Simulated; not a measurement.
Density of states of Al3V (I4/mmm, a = 3.768 Å, b = 3.768 Å, c = 8.310 Å, α = 90.00°, β = 90.00°, γ = 90.00°), in states per eV and primitive cell, averaged over bins of 0.4 eV. Theory: DFT PBE, scalar-relativistic, plane waves, PAW.

Cutoff 420 eV; k points 16×16×16 on the computed 4-atom cell (Γ-centred); Gaussian smearing, width 0.10 eV; no spin polarisation.

The cell is relaxed at this level. The states (both spins) are summed by tetrahedra on a 24×24×24 mesh at the self-consistent density. Energies are bin centres; the table starts no lower than −8 eV and ends at 6 eV, or lower where the solved bands end.

It is a metal at this level.

```csv
E − E_F (eV),total,V 3d,Al 3p,Al 3s,V 4s
-7.85,0.81,0.02,0.45,0.30,0.02
-7.45,0.73,0.03,0.41,0.25,0.02
-7.05,0.99,0.05,0.57,0.32,0.03
-6.65,0.97,0.07,0.56,0.31,0.02
-6.25,0.83,0.07,0.48,0.26,0.01
-5.85,0.87,0.07,0.52,0.24,0.03
-5.45,1.05,0.09,0.62,0.29,0.03
-5.05,1.23,0.12,0.70,0.36,0.04
-4.65,1.17,0.15,0.65,0.32,0.03
-4.25,1.26,0.18,0.75,0.27,0.04
-3.85,1.35,0.21,0.85,0.23,0.04
-3.45,1.32,0.22,0.86,0.19,0.03
-3.05,1.63,0.33,0.92,0.32,0.03
-2.65,1.84,0.47,0.99,0.31,0.03
-2.25,2.22,0.69,1.20,0.25,0.03
-1.85,2.83,1.14,1.36,0.24,0.03
-1.45,3.46,1.65,1.53,0.20,0.03
-1.05,2.98,1.79,0.96,0.14,0.02
-0.65,2.44,1.75,0.53,0.09,0.02
-0.25,1.73,1.43,0.23,0.02,0.00
0.15,0.53,0.42,0.09,0.00,0.00
0.55,2.27,1.61,0.45,0.09,0.05
0.95,5.40,4.08,0.80,0.20,0.19
1.35,2.09,1.00,0.78,0.10,0.10
1.75,2.17,0.81,0.71,0.31,0.17
2.15,2.65,1.25,0.66,0.45,0.13
2.55,2.00,0.85,0.50,0.42,0.09
2.95,2.82,0.95,0.73,0.68,0.18
3.35,2.47,0.64,0.82,0.60,0.14
3.75,2.17,0.43,0.88,0.49,0.10
4.15,2.11,0.35,0.92,0.47,0.07
4.55,1.68,0.22,0.74,0.38,0.05
4.95,1.50,0.18,0.68,0.35,0.04
5.35,1.98,0.26,0.96,0.38,0.06
5.75,2.05,0.21,0.98,0.37,0.09
```

The columns after the total are the Löwdin projections on the occupied valence shells of the potentials. The rest of the total lies in shells that are empty in the free atom, which aren't projected, and between the atoms.

A ferromagnetic start lost its moments in a first run, so spin was left out; other magnetic orders weren't tried.

Whether Al3V exists in this form wasn't checked.

Cost: 1 run of about 1.6 core-minutes, on Arm Neoverse V2 (shared hosts).